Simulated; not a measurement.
Structure from Materials Project entry mp-213 (possibly hypothetical), not relaxed further. The listed cell was then made from it by scaling, straining or moving an atom.

An input for CaPd: DFT, PBEsol, PAW with the program's default frozen-core files, scalar-relativistic. The PAW files were made with PBE; their cores are remade for this functional.

Command: `dft run input.yaml --threads 1 --pin off --max-ram 2048MiB --backend cpu --events-out ev --progress --plain --runs-dir out` The run took 4.5 s on 1 thread of Arm Neoverse V1, with other jobs on the host, peak memory 0.37 GiB.

```yaml
crystal:
  lattice:
    - [3.5403974947, 0.0, 0.0]
    - [0.0, 3.5403974947, 0.0]
    - [0.0, 0.0, 3.5403974947]
  atoms:
    - { symbol: Ca, position: [0.0, 0.0, 0.0] }
    - { symbol: Pd, position: [0.5, 0.5, 0.5] }
kpoints:
  mp_grid: { grid: [12, 12, 12] }
scf:
  occupations: { method: fermi_dirac, width: 0.05 }
hamiltonian:
  xc: pbesol
  pseudopotentials: { kind: paw }
output:
  forces: true
  stress: true
  eigenvalues: true
  efg: { contact_densities: true }
```

Set-up and iterations as logged by the program (the results part is left out, to be predicted):

```
Engine: dft
Pseudopotentials: kind: paw
Pseudopotential: Ca, paw, valence charge 10, recommended cutoff 420 eV (normal)
Pseudopotential: Pd, paw, valence charge 18, recommended cutoff 420 eV (normal)
Functional definition: PBEsol
  exchange = pbesol_x
  correlation = pbesol_c
Crystal: 2 atoms, lattice volume = 44.377 Å³
Basis set: ecut = 420 eV, 895 PW (Γ), exchange–correlation on 48×48×48 points (8 copies of the dense FFT grid, shifted against one another)
Bands: 18, of which v1, the nominal top of the filled ones, is band 14 counted from 1 (13 counted from 0)
Symmetry: 48 space group operations
Space group: Pm-3m (ITA 221), of the structure as read, at distance tolerance 3.5e-5 Å
k-points: 84 of 1728
Non-local potential: Ca, projectors of the file, l = 0: 3, l = 1: 2, l = 2: 2
Non-local potential: Pd, projectors of the file, l = 0: 2, l = 1: 2, l = 2: 2, l = 3: 1
PAW form: soft (Blöchl's): semilocal exchange-correlation on the pseudo side does not see the compensation charge
PAW frozen core: Ca, regenerated for the run's functional, and the local potential with it (the file was generated under x = pbe(κ = 0.804, μ = 0.2195149727645171), c = pbe(β = 0.06672455060314922))
PAW frozen core: Pd, regenerated for the run's functional, and the local potential with it (the file was generated under x = pbe(κ = 0.804, μ = 0.2195149727645171), c = pbe(β = 0.06672455060314922))
PAW one-centre angular grid: Ca, 110 points (default); XC on 64 Gauss nodes
PAW one-centre angular grid: Pd, 590 points (default); XC on 64 Gauss nodes
Initial density: superposition of atomic densities (neutral atoms: chi_scale 0, normalization atom), corrected by the library's trained network
Initial wavefunctions: pseudopotential atomic-orbital guess
Functional: x = pbesol(κ = 0.804, μ = 0.12345679012345678), c = pbesol(β = 0.046)
SCF iter   1: F=—  HF=-8701.597350 eV  |F-HF|=—  |Δ(HF+E_count)|=         —  Δρ=8.36e-3  dr2=3.67e-2  ethr=1.77e-3  ⟨swp⟩=6.3  Hψ=8108  notcnv=0
SCF iter   2: F=—  HF=-8701.587569 eV  |F-HF|=—  |Δ(HF+E_count)|=   9.78e-3  Δρ=2.05e-3  dr2=1.29e-3  ethr=1.31e-4  ⟨swp⟩=2.1  Hψ=2977  notcnv=0
SCF iter   3: F=—  HF=-8701.587228 eV  |F-HF|=—  |Δ(HF+E_count)|=   3.41e-4  Δρ=1.03e-3  dr2=3.07e-4  ethr=4.60e-6  ⟨swp⟩=2.1  Hψ=2284  notcnv=0
SCF iter   4: F=—  HF=-8701.587137 eV  |F-HF|=—  |Δ(HF+E_count)|=   9.18e-5  Δρ=1.81e-4  dr2=1.42e-5  ethr=1.10e-6  ⟨swp⟩=2.5  Hψ=2623  notcnv=0
SCF iter   5: F=—  HF=-8701.587100 eV  |F-HF|=—  |Δ(HF+E_count)|=   3.67e-5  Δρ=6.97e-5  dr2=2.73e-6  ethr=5.09e-8  ⟨swp⟩=2.0  Hψ=1967  notcnv=0
SCF iter   6: F=-8701.587100 eV  HF=-8701.587100 eV  |F-HF|=2.11e-8  |Δ(HF+E_count)|=   3.34e-7  Δρ=1.27e-5  dr2=4.77e-8  ethr=3.57e-10  ⟨swp⟩=3.3  Hψ=6001  notcnv=0
```

Spin polarisation is left out, and whether a magnetic state lies lower isn't shown here.

(1) What pressure will this run report?

## Answers

(1) -3.43 GPa (positive in compression).
